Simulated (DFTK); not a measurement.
CrB2:

```
Cr B
1.0
     2.97000    0.00000    0.00000
    -1.48500    2.57210    0.00000
     0.00000    0.00000    3.07000
Cr B
1 2
Direct
  0.00000 0.00000 0.00000
  0.66667 0.33333 0.50000
  0.33333 0.66667 0.50000
```

Base run:

| Property | Result |
| --- | --- |
| Program | DFTK 0.8.2 |
| Functional | PBE |
| Potentials or basis | in-house norm-conserving set (PBE, scalar relativistic) |
| Cutoff | 1279 eV |
| k mesh | 10 × 10 × 9 |
| Occupations | fermi-dirac, width 0.05 eV |
| Spin | collinear spin, ferromagnetic start |
| Starting moments | [3.0, 0.0, 0.0] μB |

Its results: band gap on the k mesh none (metal or under the smearing width); pressure -4.6 GPa; net moment 1.21 μB per cell; site moments Cr +1.23; B -0.01 μB.

Question: The run is repeated on the same cell with these changes: potentials or basis from in-house norm-conserving set (PBE, scalar relativistic) to SPMS 1.0 (PBE); cutoff from 1279 eV to 1225 eV. What comes out?

Answer: Band gap on the k mesh none (metal or under the smearing width); pressure -2.1 GPa; net moment 1.51 μB per cell; site moments Cr +1.55; B -0.02 μB.

Caveats: a cell with one magnetic atom can't hold antiferromagnetic order, which such compounds often take.

Of two timed runs behind this (PBE single point; inputs of 3 atoms), the shorter needed 3.9 min of wall time and the longer 4.1 min, on one thread of Intel Xeon 6975P-C (Granite Rapids). Launch command: `julia --threads=1 run.jl`. The hosts were shared with other jobs.
